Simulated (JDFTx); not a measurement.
Write the native input for JDFTx 1.7.0 (patched build) that does the following.

```yaml
Task: relaxation of cell and atoms
Functional: LDA
Potentials_or_basis: PseudoDojo-SR-LDA-0.4.1-standard with smoothed tails
Cutoff: 1007 eV
Density_cutoff: 8055 eV
k_mesh: 5 × 5 × 3
Occupations: fermi-dirac, width 0.05 eV
Spin: no spin polarisation
Local_potential_set_to_-Z/r_beyond: 6 bohr
Bands: 25
Density_cutoff_over_wavefunction_cutoff: 8
Max_SCF_steps: 100
SCF_threshold_on_the_energy: 1e-09 Ha
Solver_of_the_electrons: scf
Further_solve_for_the_empty_bands: no
```

The system is BaHCl.

```
Ba Cl H
1.0
     4.40800    0.00000    0.00000
     0.00000    4.40800    0.00000
     0.00000    0.00000    7.20200
Ba Cl H
2 2 2
Direct
  0.50000 0.00000 0.78500
  0.00000 0.50000 0.21500
  0.50000 0.00000 0.35000
  0.00000 0.50000 0.65000
  0.50000 0.50000 0.00000
  0.00000 0.00000 0.00000
```

One way to write it, as run:

BaHCl.in

```
lattice Tetragonal 8.3299127574 13.6098075496
coords-type Lattice
ion Ba     0.5000000000     0.0000000000     0.7850000000 1
ion Ba     0.0000000000     0.5000000000     0.2150000000 1
ion Cl     0.5000000000     0.0000000000     0.3500000000 1
ion Cl     0.0000000000     0.5000000000     0.6500000000 1
ion H      0.5000000000     0.5000000000     0.0000000000 1
ion H      0.0000000000     0.0000000000     0.0000000000 1

ion-species pseudo/Ba.upf
ion-species pseudo/Cl.upf
ion-species pseudo/H.upf
elec-cutoff 37 296
elec-ex-corr lda-PW
kpoint-folding 5 5 3
elec-smearing Fermi 0.0018374661
elec-n-bands 25
electronic-SCF nIterations 100 energyDiffThreshold 1e-09
electronic-minimize nIterations 30 energyDiffThreshold 1e-7
forces-output-coords Cartesian
lattice-minimize nIterations 40 energyDiffThreshold 1e-6

dump-name run.$VAR
dump End Ecomponents EigStats BandEigs Kpoints Forces Stress ElecDensity Dtot KEdensity
```

Potentials or basis: PseudoDojo-SR-LDA-0.4.1-standard with smoothed tails.

Launch:

```sh
$ jdftx -c 2 -i BaHCl.in -o BaHCl.out
```

It gave:

The relaxed volume is 21.48 Å³/atom, the relaxed cell is a = 4.292 Å, b = 4.292 Å, c = 6.997 Å, α = 90.00°, β = 90.00°, γ = 90.00° and the space group after relaxing (to 0.05 Å) is P4/nmm (No. 129). The energy gained by relaxing is 20.2 meV/atom, the ionic steps are 10 and the pressure after relaxing is 0.0 GPa. The band gap on the k mesh is 3.03 eV, indirect (least direct gap 3.09 eV). The loewdin charges are Ba +1.62; Cl -0.69; H -0.68 e.

Caveat: this release of the barium file is off; the plane waves are those of the starting cell, so after so large a change of volume the result is rough; spin-orbit coupling is left out, which moves the levels of the heavy elements; an odd mesh through Γ misses points on the zone boundary, where band edges often lie.

Wall time 9.2 min on 2 threads of Arm Neoverse V1 (shared host), peak memory 0.29 GiB.
